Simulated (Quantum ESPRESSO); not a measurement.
Te2W under changes of volume

One of the cells (25.750 Å³/atom); the others are scaled copies at fixed shape and fractional positions:

```
W Te
1.0
     3.49600    0.00000    0.00000
     0.00000    6.28200    0.00000
     0.00000    0.00000   14.07000
W Te
4 8
Cartesian
  0.0000 5.6569 7.0350
  1.7480 0.6251 0.0000
  1.7480 3.4011 7.2446
  0.0000 2.8809 0.2096
  1.7480 5.0269 5.0652
  0.0000 1.2551 12.1002
  0.0000 5.3504 1.5575
  1.7480 0.9316 8.5925
  1.7480 2.2358 2.1823
  0.0000 4.0462 9.2173
  0.0000 1.8475 5.6772
  1.7480 4.4345 12.7122
```

| Property | Result |
| --- | --- |
| Program | Quantum ESPRESSO 7.5 |
| Functional | LDA |
| Potentials or basis | GBRV 1.5 LDA |
| Cutoff | 612 eV |
| Density cutoff | 4898 eV |
| k mesh | 6 × 4 × 1 |
| Occupations | fermi-dirac, width 0.05 eV |
| Spin | no spin polarisation |

| volume (Å³/atom) | energy over the lowest point (meV/atom) | pressure (GPa) | largest force (eV/Å) |
| --- | --- | --- | --- |
| 24.205 | 14.57 | 4.5 | 1.021 |
| 24.720 | 3.07 | 1.7 | 0.610 |
| 25.235 | 0.00 | -0.8 | 0.265 |
| 25.750 | 4.64 | -3.0 | 0.354 |
| 26.265 | ? | ? | ? |
| 26.780 | 33.51 | -6.7 | 0.769 |
| 27.295 | 56.42 | -8.3 | 1.037 |

**Question.** What does the run at 26.265 Å³/atom give?

**Answer.** Energy over the lowest point 16.00 meV/atom; pressure -5.0 GPa; largest force 0.479 eV/Å.

Worked out: A Birch-Murnaghan fit of order 3 (a polynomial in V^(-2/3)) to the other rows has its minimum at 25.17 Å³/atom with B0 = V·E''(V) = 117 GPa and B' = 4.5 at fixed shape and positions, which overstates the stiffness. It gives 16.03 meV/atom at 26.265 Å³/atom, against the run's 16.00, and -dE/dV = -4.5 GPa, against -5.0.

Energies are extrapolated to zero smearing.

Caveats: all runs use coarse meshes; forces of over 1 eV/Å show positions far from the minimum, so gaps and moduli don't describe the material at rest (some runs).

Cost: 7 timed runs behind this (LDA single point; inputs of 12 atoms) needed 3.3 to 3.7 min of wall time each (median 3.6 min), on 2 MPI ranks of Arm Neoverse V1. Launch command: `OMP_NUM_THREADS=1 mpirun -n 2 pw.x -in pw.in > pw.out`. The hosts were shared with other jobs.
